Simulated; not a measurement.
# NbW: reference runs

Reference runs on NbW: the cell as given.

All numbers are computed with an electronic-structure code; they aren't measurements. Logs are shortened: lines on timing, memory, paths and dates and some standing lists are left out, and cuts for length are marked.

**1. The cell of the first run**

The cell holds a slab with vacuum, 6 atoms: a = 2.790 Å, b = 2.790 Å, c = 26.496 Å, α = 90.00°, β = 90.00°, γ = 109.14°.

**2. Single point, PBE (the (0 0 1) slab of NbW, cut from the database cell, not relaxed)**

File input.yaml:

```yaml
crystal:
  lattice:
    - [2.790243085, 0.0, 0.0]
    - [-0.9150821768, 2.6359212969, 0.0]
    - [0.0, 0.0, 26.4962366595]
  atoms:
    - { symbol: W, position: [0.5, 0.5, 0.2830590659] }
    - { symbol: Nb, position: [0.0, 0.0, 0.3698354396] }
    - { symbol: W, position: [0.5, 0.5, 0.4566118132] }
    - { symbol: Nb, position: [0.0, 0.0, 0.5433881868] }
    - { symbol: W, position: [0.5, 0.5, 0.6301645604] }
    - { symbol: Nb, position: [0.0, 0.0, 0.7169409341] }
hamiltonian:
  xc: pbe
  pseudopotentials: { kind: paw }
kpoints:
  mp_grid: { grid: [10, 10, 1] }
scf:
  occupations: { method: fermi_dirac, width: 0.05 }
output:
  forces: true
  eigenvalues: true
  write_density: true
  write_potential: true
  elf: true
  volumetric_format: npy
efield:
  axis: 3
  dipole_correction: true
  ramp_width: 0.04
```

Potentials or basis: built-in PAW.

Run with:

```bash
$ dft run input.yaml --threads 4 --pin off --max-ram 11264MiB --backend cpu --events-out ev --progress --plain --runs-dir out
```

Output:

```text
Warning: RAYON_NUM_THREADS=4 ignored (pool sized by the plan → 4); use --threads N
Engine: dft, aarch64-unknown-linux-gnu
Pseudopotentials: kind: paw
Pseudopotential: W, paw, valence charge 14, recommended cutoff 420 eV (normal), W.paw
Pseudopotential: Nb, paw, valence charge 13, recommended cutoff 420 eV (normal), Nb.paw
Functional definition: PBE
  parameter kappa = 0.804
  parameter beta = 0.06672455060314922
  exchange = pbe_x(kappa = kappa, mu = beta*pi^2/3)
  correlation = pbe_c(beta = beta)
Crystal: 6 atoms, lattice volume = 194.876 Å³
Basis set: ecut = 420 eV, 3831 PW (Γ), exchange–correlation on 40×40×360 points (8 copies of the dense FFT grid, shifted against one another)
Bands: 49, of which v1, the nominal top of the filled ones, is band 41 counted from 1 (40 counted from 0)
Symmetry: 4 space group operations
Space group: Cmm2 (ITA 35), of the structure as read, at distance tolerance 5.8e-5 Å
k-points: 31 of 100
Non-local potential: W, projectors of the file, l = 0: 3, l = 1: 2, l = 2: 2, l = 3: 1
Non-local potential: Nb, projectors of the file, l = 0: 3, l = 1: 2, l = 2: 2, l = 3: 1
PAW form: soft (Blöchl's): semilocal exchange-correlation on the pseudo side does not see the compensation charge
PAW one-centre angular grid: W, 590 points (default); XC on 64 Gauss nodes
PAW one-centre angular grid: Nb, 590 points (default); XC on 64 Gauss nodes
Initial density: superposition of atomic densities (neutral atoms: chi_scale 0, normalization atom), corrected by the library's trained network
Initial wavefunctions: pseudopotential atomic-orbital guess
Functional: x = pbe(κ = 0.804, μ = 0.2195149727645171), c = pbe(β = 0.06672455060314922)
SCF iter   1: F=—  HF=-44809.279115 eV  |F-HF|=—  |Δ(HF+E_count)|=         —  Δρ=1.23e-2  dr2=9.30e0  ethr=1.77e-3  p=0.047 e·Å  D=4.37e-2 V/Å  ΔV_dip=-1.16 eV  dr2_dipole=2.56e0  V_vac-E_F(+/−)=4.47/5.63 eV  ⟨swp⟩=8.7  Hψ=7168  notcnv=0  defer=2
efield: sawtooth ramp at fractional position 0.9800 (placed from the atoms, in the widest stretch of the axis that holds none; the zero of the levels goes with the place), width 0.0400; the density the first Hamiltonian is built on has a dipole p = 0.047 e·Å; the dipole correction subtracts the counter field D = 4.37e-2 V/Å, which shifts the + side's vacuum level by -1.16 eV against the − side's; the planar-averaged density in the ramp window peaks in size at 4.7e-5 e/Å³
preconditioner: auto → LDOS  [metal: Δε(μ)=0.043 eV  Ē_g=4.121 eV  σ=0.050 eV  W_gap=0.21  n_scr=18 (ndim 8)  ℏωp=15.3 eV  f_vac=0.418  D(μ)=4.53/eV (n_scr^D=16)  β→1.0]
SCF iter   2: F=—  HF=-44809.162986 eV  |F-HF|=—  |Δ(HF+E_count)|=   1.16e-1  Δρ=8.56e-3  dr2=3.15e0  ethr=1.77e-3  p=0.000 e·Å  D=9.22e-5 V/Å  ΔV_dip=-0.00 eV  dr2_dipole=8.73e-1  V_vac-E_F(+/−)=4.47/4.47 eV  ⟨swp⟩=3.5  Hψ=2334  notcnv=0  defer=38
SCF iter   3: F=—  HF=-44809.090360 eV  |F-HF|=—  |Δ(HF+E_count)|=   7.26e-2  Δρ=9.33e-4  dr2=3.17e-2  ethr=1.77e-3  p=0.016 e·Å  D=1.49e-2 V/Å  ΔV_dip=-0.40 eV  dr2_dipole=9.30e-3  V_vac-E_F(+/−)=4.47/4.87 eV  ⟨swp⟩=2.2  Hψ=1727  notcnv=0  defer=38
[... 12 lines left out ...]
Harris-Foulkes:  -44809.091963 eV  (|F-HF|=8.16e-9)
Internal energy: -44809.048152 eV  (E = F + TS)
E sigma→0 (E₀):  -44809.070057 eV
Entropy (-TS):   -0.043812 eV (-7.302 meV/atom)
Fermi energy:    8.221959 eV
Dipole field:    D = 0.013161 V/Å  (p = 0.014174 e·Å, saw-weighted, corrected)
Work function:   Φ+ = 4.4893 eV   Φ− = 4.8380 eV
Levels:          The Fermi level and band energies are counted from a zero that moves with the ramp; work functions are not
--- Per-component energies (eV) ---
  E_band       = -1401.357960
  E_kinetic    = 2526.613749
  E_local      = -87363.475674  (includes V_loc(G=0)·N_el)
  E_nonlocal   = 363.500061
  E_hartree    = 42559.676119
  E_xc         = -1323.316624
  E_vxc        = -1349.825416  (∫ρ·V_xc dr)
  E_paw        = -34907.523677  (= ΣΔE_a)
  E_vpaw       = -697.564238  (= ΣTr[D̂ρ^β])
  E_aug_tail   = -0.000163  (compensation charges beyond the density's cutoff)
  E_efield     = 0.000093  (sawtooth field / dipole correction)
  E_vefield    = 0.045578  (∫n·V_field dr)
  E_ewald      = 33335.477964
  E_smearing   = -0.043812  (= −TS)
  E_closure    = -0.000000  (closes the sum)
  Σ components = -44809.091963   (vs F -44809.091963, Δ=0.00e0)
--- Forces (eV/Å), atoms counted from 1 ---
  atom   1  W      0.00000000     0.00000000     0.40983507
  atom   2  Nb    -0.00000000     0.00000000    -0.45371333
  atom   3  W      0.00000000     0.00000000     0.07543437
  atom   4  Nb    -0.00000000     0.00000000    -0.11633848
  atom   5  W      0.00000000    -0.00000000     0.48892788
  atom   6  Nb     0.00000000     0.00000000    -0.40414376
  max |Σ_I F_I| component: 1.74e-6 eV/Å
--- Band table (eV; the first three rows and the last of 31) ---
  k-point 0: bands = ["-65.4849", "-65.3459", "-65.1724", "-46.4033", "-46.1279", "-46.0077", "-29.8365", "-29.6449", "-29.4822", "-29.3526", "-29.2745", "-29.1400", "-29.1146", "-29.0829", "-28.8982", "-22.5718", "-22.2485", "-22.1314", "-21.8923", "-21.6683", "-21.6534", "-21.5501", "-21.4258", "-21.2983", "0.7939", "1.3196", "1.9796", "3.7864", "3.8777", "3.9238", "5.8744", "6.0593", "6.3843", "7.1897", "7.2355", "7.5367", "7.5510", "7.7398", "7.9322", "8.0237", "8.0567", "8.3618", "8.8098", "8.9602", "9.5805", "9.9987", "10.4598", "10.5692", "10.8899"]
  k-point 1: bands = ["-65.4799", "-65.3408", "-65.1673", "-46.3881", "-46.1125", "-45.9923", "-29.8274", "-29.6349", "-29.4727", "-29.3955", "-29.3196", "-29.1775", "-29.1589", "-29.1200", "-28.9361", "-22.5567", "-22.2322", "-22.1184", "-21.9652", "-21.7422", "-21.7072", "-21.6238", "-21.4802", "-21.3533", "1.1233", "1.6344", "2.2911", "4.0963", "4.1914", "4.2169", "5.9554", "6.1277", "6.4370", "7.0595", "7.2395", "7.3568", "7.4764", "7.6830", "7.7092", "7.8229", "8.2216", "8.3481", "8.4912", "8.9576", "9.2428", "10.2268", "10.2940", "10.4747", "10.7068"]
  k-point 2: bands = ["-65.4669", "-65.3276", "-65.1541", "-46.3482", "-46.0719", "-45.9516", "-29.8035", "-29.6090", "-29.5537", "-29.4866", "-29.4467", "-29.3207", "-29.2260", "-29.1644", "-28.9855", "-22.5174", "-22.2342", "-22.1907", "-22.0830", "-22.0117", "-21.8924", "-21.7630", "-21.5368", "-21.4121", "2.0032", "2.4314", "3.0293", "4.7418", "4.8325", "4.8842", "6.1144", "6.2354", "6.5383", "6.6947", "6.9348", "7.0282", "7.2262", "7.3827", "7.4307", "7.6105", "7.6976", "7.9330", "9.0156", "9.0567", "9.9239", "10.2888", "10.3765", "10.4722", "10.5976"]
  k-point 30: bands = ["-65.3928", "-65.2525", "-65.0789", "-46.1290", "-45.8497", "-45.7294", "-30.0510", "-30.0054", "-29.8219", "-29.7358", "-29.6760", "-29.6628", "-29.5029", "-29.4716", "-29.3098", "-23.0387", "-22.8250", "-22.6987", "-22.4655", "-22.3119", "-22.2471", "-22.1290", "-21.9800", "-21.8714", "3.6148", "3.9419", "3.9781", "4.0089", "4.4018", "4.4291", "4.4521", "4.9220", "5.3908", "6.1511", "6.6318", "6.7998", "7.9365", "8.1233", "9.1715", "9.5107", "9.8264", "9.9078", "10.1968", "10.7380", "10.7387", "11.1981", "11.3901", "12.9047", "12.9513"]
```

rho_z.tsv:

```text
# z_ang	rho[e/angstrom^3]
# format = dft-planar-average/11
# lattice	2.790243085	0.000000000	0.000000000
# lattice	-0.915082177	2.635921297	0.000000000
# lattice	0.000000000	0.000000000	26.496236659
# sites	6
# site	74	0.937580454	1.317960648	7.499999999
# site	41	0.000000000	0.000000000	9.799247333
# site	74	0.937580454	1.317960648	12.098494664
# site	41	0.000000000	0.000000000	14.397741995
# site	74	0.937580454	1.317960648	16.696989327
# site	41	0.000000000	0.000000000	18.996236661
0.000000	5.227058e-7
0.147201	-3.239281e-7
0.294403	4.101952e-7
0.441604	-1.946602e-7
0.588805	3.163064e-7
0.736007	-8.241009e-9
[... 172 lines left out ...]
26.201834	6.577883e-7
26.349035	-4.029503e-7
```

v_z.tsv:

```text
# z_ang	v_es[eV]	v_tot_of_output_density[eV]	v_field[eV]	v_es_of_output_density[eV]	v_field_of_output_density[eV]
# format = dft-planar-average/11
# xc	pbe
# density_cutoff_ev	1680
# datasets	W=:simpson_from_first_knot:soft	Nb=:simpson_from_first_knot:soft
# lattice	2.790243085	0.000000000	0.000000000
# lattice	-0.915082177	2.635921297	0.000000000
# lattice	0.000000000	0.000000000	26.496236659
# sites	6
# site	74	0.937580454	1.317960648	7.499999999
# site	41	0.000000000	0.000000000	9.799247333
# site	74	0.937580454	1.317960648	12.098494664
# site	41	0.000000000	0.000000000	14.397741995
# site	74	0.937580454	1.317960648	16.696989327
# site	41	0.000000000	0.000000000	18.996236661
0.000000	1.288567e1	1.273484e1	1.495685e-16	1.288562e1	1.486685e-16
0.147201	1.288762e1	1.289239e1	4.677756e-2	1.288756e1	4.649608e-2
0.294403	1.288956e1	1.286219e1	9.355512e-2	1.288949e1	9.299215e-2
0.441604	1.289152e1	1.290228e1	1.403327e-1	1.289144e1	1.394882e-1
0.588805	1.289346e1	1.295242e1	1.676196e-1	1.289337e1	1.666109e-1
0.736007	1.289541e1	1.291791e1	1.656705e-1	1.289531e1	1.646736e-1
[... 172 lines left out ...]
26.201834	1.288177e1	1.265286e1	-9.355512e-2	1.288174e1	-9.299215e-2
26.349035	1.288373e1	1.273850e1	-4.677756e-2	1.288369e1	-4.649608e-2
```

Wall time 9.5 s (4 threads of Arm Neoverse V2, shared host); peak memory 0.6 GiB.

What came out:

```
Free energy                     : -44809.0920 eV
Largest force                   : 0.489 eV/Å
Band gap on the k mesh          : none (metal or under the smearing width)
Work function of the upper face : 4.49 eV
Work function of the lower face : 4.84 eV
Dipole across the slab          : 0.014 e·Å
```

Forces on the atoms (eV/Å):
```
W    0.000  0.000  0.410
Nb   0.000  0.000 -0.454
W    0.000  0.000  0.075
Nb   0.000  0.000 -0.116
W    0.000  0.000  0.489
Nb   0.000  0.000 -0.404
```

The run has no spin-orbit coupling, so splittings on W are missing.
